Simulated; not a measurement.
# MnIr under changes of volume

One of the cells (12.885 Å³/atom); the others are scaled copies at fixed shape and fractional positions:

```
Ir Mn
1.0
     1.32460    0.76476    4.23986
    -1.32460    0.76476    4.23986
     0.00000   -1.52951    4.23986
Ir Mn
1 1
Direct
  0.00000 0.00000 0.00000
  0.50000 0.50000 0.50000
```

The cell comes from a database or a generator and needn't be the stable form of this composition.

| Item | Value |
| --- | --- |
| Program | unnamed code |
| Functional | PBEsol |
| Potentials or basis | built-in PAW |
| Cutoff | 420 eV (not typed: the program's choice for these potentials) |
| k mesh | 12 × 12 × 12 |
| Occupations | fermi-dirac, width 0.05 eV |
| Spin | collinear spin, ferromagnetic start |
| Starting moments | [0.6, 4.0] μB |

```tsv
volume (Å³/atom)	energy over the lowest point (meV/atom)	pressure (GPa)	moment (μB per cell)
12.112	?	?	?
12.369	1.09	3.8	0.89
12.627	0.00	-2.3	1.06
12.885	8.33	-7.8	1.19
13.143	24.89	-12.6	1.32
13.400	48.68	-16.6	1.46
13.658	78.29	-20.0	1.62
```

Q: What does the run at 12.112 Å³/atom give?

A: Energy over the lowest point 12.52 meV/atom; pressure 10.2 GPa; moment 0.60 μB per cell.

Worked out: A Birch-Murnaghan fit of order 3 (a polynomial in V^(-2/3)) to the other rows has its minimum at 12.53 Å³/atom with B0 = V·E''(V) = 305 GPa and B' = 6.2 at fixed shape and positions, which overstates the stiffness. It gives 13.29 meV/atom at 12.112 Å³/atom, against the run's 12.52, and -dE/dV = 11.4 GPa, against 10.2. A parabola through the other rows of the moment, of slope 0.556 μB per Å³/atom there, extrapolates to 0.76 μB, against the run's 0.60.

Energies are extrapolated to zero smearing.

Caveats: the PAW data sets come from PBE, with cores solved anew for the run's functional, which leaves a small shift of forces and pressure; the moment fell far below its start of 4 μB, so a state of higher moment may lie lower in energy (some runs).

Time and hardware: 7 timed runs behind this (PBEsol single point; inputs of 2 atoms) needed 20 to 43 s of wall time each (median 38 s), on one thread of Intel Xeon at 2.3 GHz. Launch command: `dft run input.yaml --threads 1 --pin off --max-ram 3584MiB --backend cpu --events-out ev --progress --plain --runs-dir out`. The hosts were shared with other jobs. The program was a development build.
